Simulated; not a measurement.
# PdRh: what changed settings do

All trials start from this input:

```yaml
crystal:
  lattice:
    - [1.3792149729, 0.7962901359, 4.4952460509]
    - [-1.3792149729, 0.7962901359, 4.4952460509]
    - [0.0, -1.5925802718, 4.4952460509]
  atoms:
    - { symbol: Pd, position: [0.0, 0.0, 0.0] }
    - { symbol: Rh, position: [0.5, 0.5, 0.5] }
basis:
  ecutwfc: 420
kpoints:
  mp_grid: { grid: [6, 6, 6] }
hamiltonian:
  xc: pbe
scf:
  occupations: { method: gaussian, width: 0.1 }
output:
  forces: true
  stress: true
  eigenvalues: true
```

Command:

```bash
dft run input.yaml --threads 1 --pin off --max-ram 1331MiB --backend cpu --events-out ev --progress --plain --runs-dir out
```

The run converges in 7 SCF iterations on 32 irreducible k-points: pressure -2.15 GPa, no gap.

The inputs are trials, many of them unsound on purpose. Their numbers show the effect of the settings and aren't properties of the material. Each trial's input is given as a difference from the reference's; energies are extrapolated to zero smearing where there is one, and pressure is positive in compression.

Problem. Trial 1:

```diff
 basis:
+  ecutrho_ratio: 8
```

How does this run end?

Solution. The run converges in 7 SCF iterations on 32 irreducible k-points: energy 0.01 meV per atom above the reference, pressure -2.15 GPa, no gap.

Run times: of two timed runs behind this (PBE single point; inputs of 2 atoms), the shorter needed 2.3 s of wall time and the longer 2.7 s, on one thread (processor not recorded). The program was a development build.
